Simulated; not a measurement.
## LiPd: pressure against volume per atom

Results calculated with an electronic-structure code, not measured. Periodic Kohn-Sham DFT of a crystal at fixed atoms; pressure and stress are positive in compression; the energy is the free energy less that of spherical unpolarised free atoms; site moments are those in the method's own spheres, positive along +z.

Cell of the first row (space group P-6m2, No. 187):
```
LiPd
1.0
      2.7105     0.0000     0.0000
     -1.3553     2.3474     0.0000
      0.0000     0.0000     4.0643
Li Pd
1 1
Direct
  0.66667 0.33333 0.00000
  0.00000 0.00000 0.50000
```

Settings of every row: method all-electron PAW; functional PBEsol; relativity scalar; k mesh 14x14x8; filling fermi-dirac; smearing width 0.05 eV; nucleus gaussian.

Atom start moment: 0 on all atoms.

```csv
row,volume per atom (Å³),pressure (GPa)
1,12.93,4.229
2,13.205,1.927
3,13.48,-0.112
4,13.617,?
5,13.755,-1.921
6,13.893,-2.745
7,14.03,-3.521
8,14.305,-4.938
9,14.58,-6.196
```

Question: what pressure should row 4 give?

Worked fit of pressure. Take u = (V_r/V)^(2/3) − 1 with V_r = 13.824 Å³ an atom, which is twice the finite (Eulerian) strain; such expansions in the strain, on which the Birch-Murnaghan equation of state is built, carry the rest volume and the bulk modulus. The shown rows have u = 0.04558, 0.03101, 0.01694, 0.00334, -0.00331, -0.00981, -0.02254, -0.03487. Least squares give pressure = −2.3394 + 124.35 × u + 411.43 × u² + 485 × u³ GPa; a parabola predicts inner rows, each left out in turn, worse (root mean square 0.008 against 0.0014 GPa). The rows lie off it by 0.000, 0.000, 0.000, -0.002, 0.002, -0.001, 0.001, 0.000. The pressure vanishes at u = 0.0177, or V = 13.46 Å³ an atom, and there the bulk modulus at fixed shape and fractions is B = −V dP/dV = (2/3)(1 + u) dP/du = 94.6 GPa. Letting shape and atoms relax would as a rule lower it, by much in layered, chain or molecular crystals. The withheld row has u = 0.01011, so the fit gives −2.3394 + 124.35 × (0.01011) + 411.43 × (0.01011)² + 485 × (0.01011)³ = -1.040 GPa.

The calculation gave -1.043 GPa. The fit lies 0.003 GPa (0.029 % of the column's range) above it; its largest miss of a shown row is 0.002 GPa.

Time and hardware: 9 timed runs behind this (inputs of 2 atoms) took 16 to 24 s of wall time each (median 18 s), on one thread of Arm Neoverse V1. Launch command: `dft run input.yaml --threads 1 --pin off --max-ram 3072MiB --backend cpu --events-out ev --progress --plain --runs-dir out`. The hosts were shared with other jobs. The program was a development build.
